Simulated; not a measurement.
# CsI: a single-point run

Aim: a sound single-point run of CsI. The structure is shown as the input types it.

Computed with an electronic-structure code (density functional or hybrid calculation with the settings of its input, plane waves (as first typed), unless a step's input says otherwise).

2 further runs of the same task are left out: 2 that didn't finish. Runs told in other sessions of the task aren't counted.

**1. The starting structure**

Symmetry: Fm-3m, No. 225, cubic system. The conventional cell has a = 7.786 Å, b = 7.786 Å, c = 7.786 Å, α = 90.00°, β = 90.00°, γ = 90.00°. Cs (site symmetry m-3m) is surrounded by 6 I at 3.89 Å. Around I (site symmetry m-3m) lie 6 Cs at 3.89 Å.

Structure file:

```cif
data_structure
_symmetry_space_group_name_H-M 'Fm-3m'
_symmetry_Int_Tables_number 225
_cell_length_a 7.7855
_cell_length_b 7.7855
_cell_length_c 7.7855
_cell_angle_alpha 90.000
_cell_angle_beta 90.000
_cell_angle_gamma 90.000
_cell_volume 471.92
loop_
_atom_site_label
_atom_site_type_symbol
_atom_site_symmetry_multiplicity
_atom_site_Wyckoff_symbol
_atom_site_fract_x
_atom_site_fract_y
_atom_site_fract_z
_atom_site_occupancy
Cs1 Cs 4 a 0.00000 0.00000 0.00000 1
I1 I 4 b 0.50000 0.00000 0.00000 1
```

**2. Input and run**

The input, input.yaml:

```yaml
crystal:
  lattice:
    - [0.0, 3.8927672251, 3.8927672251]
    - [3.8927672251, 0.0, 3.8927672251]
    - [3.8927672251, 3.8927672251, 0.0]
  atoms:
    - { symbol: Cs, position: [0.0, 0.0, 0.0] }
    - { symbol: I, position: [0.5, 0.5, 0.5] }
kpoints:
  mp_grid: { grid: [4, 4, 4] }
hamiltonian:
  xc: r2scan
scf:
  occupations: { method: fixed }
  n_extra_bands: 4
  mixing: { beta: 0.005 }
  max_iter: 57
output:
  forces: true
  stress: true
  eigenvalues: true
```

Run with:

```bash
$ dft run input.yaml --threads 4 --pin off --max-ram 4608MiB --backend cpu --events-out ev --progress --plain --runs-dir out
```

**Question.** How will this run end, and is anything wrong with its input?

This run ends as converged. Convergence says nothing about whether the input makes sense.

Look at the input: scf.mixing.beta is 0.005. The risk: mixing too weak. Here it converged all the same; such a setting changes the road, not the converged state.

To check: delete scf.mixing.beta (the default then holds).

Time and hardware: of two timed runs behind this (inputs of 2 atoms), the shorter needed 4.4 s of wall time and the longer 5.2 s, on 4 threads of Intel Xeon at 2.5 GHz (Skylake/Cascade Lake). Of these: r2SCAN single point, 4.4 s. The hosts were shared with other jobs. The program was a development build.
